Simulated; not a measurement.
# Pressure coefficients of TlI

```cif
data_structure
_symmetry_space_group_name_H-M 'P 1'
_symmetry_Int_Tables_number 1
_cell_length_a 4.2382
_cell_length_b 4.2382
_cell_length_c 4.2382
_cell_angle_alpha 90.000
_cell_angle_beta 90.000
_cell_angle_gamma 90.000
_cell_volume 76.13
loop_
_atom_site_label
_atom_site_type_symbol
_atom_site_fract_x
_atom_site_fract_y
_atom_site_fract_z
_atom_site_occupancy
Tl1 Tl 0.00000 0.00000 0.00000 1
I1 I 0.50000 0.50000 0.50000 1
```

The runs use the primitive cell with vectors (4.238, 0.000, 0.000), (0.000, 4.238, 0.000), (0.000, 0.000, 4.238) Å, to which the k mesh refers.

The cell is the one relaxed in the Materials Project (mp-23197), not relaxed further here; entries there can be hypothetical.

No spin–orbit coupling, which matters for the heavy atoms here.

Method: DFT, PBE, all-electron LAPW, scalar-relativistic.

The runs use a Γ-centred 6×6×6 k mesh, Fermi–Dirac smearing of 0.01 eV, basis error target 0.5 meV/atom, no spin polarisation.

The cell is scaled evenly with fractional coordinates held. Semilocal gaps are too small, but their slopes carry over better.

| V/V(cell) | P (GPa) | gap on the k mesh (eV) |
| --- | --- | --- |
| 0.9500 | 1.76 | 1.535 |
| 0.9750 | 1.14 | 1.629 |
| 1.0000 | 0.61 | 1.714 |
| 1.0250 | 0.15 | 1.791 |

Problem. From the rows at 0.9750 and 1.0250, what is the bulk modulus at the cell's volume?

Solution. B = −ΔP/Δln V = −[(0.15) − (1.14)]/0.05001 = 19.8 GPa. This is the modulus at 0.61 GPa, not at zero pressure.

Problem. What are the gap's volume deformation potential and pressure coefficient?

Solution. dEg/dln V = (1.791 − 1.629)/0.05001 = 3.24 eV, and dEg/dP = −(dEg/dln V)/B = -164 meV/GPa: pressure narrows the gap.

Problem. Predict the row at V/V(cell) = 1.0500. How far is a linear estimate of P off?

Solution. P = -0.24 GPa, gap 1.861 eV. The linear estimate P(cell) − B ln(V/V(cell)) = -0.36 GPa misses by 0.12 GPa, since the modulus falls on expansion.

Cost: 5 timed runs behind this (inputs of 2 atoms) took 5.8 to 11 s of wall time each (median 6 s), on one thread (processor not recorded). The program was a development build.
